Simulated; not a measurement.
A plane-wave DFT run (scalar-relativistic PAW potentials unless the input names others): input and command.

```yaml
crystal:
  lattice:
    - [3.314363606, 0.0, 0.0]
    - [-1.657181803, 2.8703230802, 0.0]
    - [0.0, 0.0, 16.6586759938]
  atoms:
    - { symbol: W, position: [0.0, 0.0, 0.0037517988] }
    - { symbol: Se, position: [0.3333333333, 0.6666666667, 0.0997031696] }
    - { symbol: Se, position: [0.3333333333, 0.6666666667, 0.9002968304] }
basis:
  ecutwfc: "400 K"
kpoints:
  mp_grid: { grid: [12, 12, 2] }
hamiltonian:
  xc: r2scan
scf:
  occupations: { method: gaussian, width: 0.05 }
  max_iter: 50
output:
  forces: true
  eigenvalues: true
  stress: true
```

```bash
dft run input.yaml --threads 1 --pin off --max-ram 2560MiB --backend cpu --events-out ev --progress --plain --runs-dir out
```

Will this input run?

The program refuses it, because of a cutoff in the wrong unit (basis.ecutwfc: 500 → "400 K"). With the sound run's settings it is accepted.

Abridged log:
```
Error: inconsistent input (basis.ecutwfc, kpoints): the smallest per-k basis holds n_pw = 0 plane waves (k-point 1, counted from 0 among those solved) but the deck needs at least 24 band(s) per channel, and no run solves more bands than the smallest per-k basis has plane waves; raise basis.ecutwfc until the smallest per-k basis, which caps the automatic band count, holds at least 24 plane waves
```

Cost: 1 run of about 0.01 core-minutes, on Intel Xeon Processor @ 2.50GHz (Skylake/Cascade Lake) (shared hosts).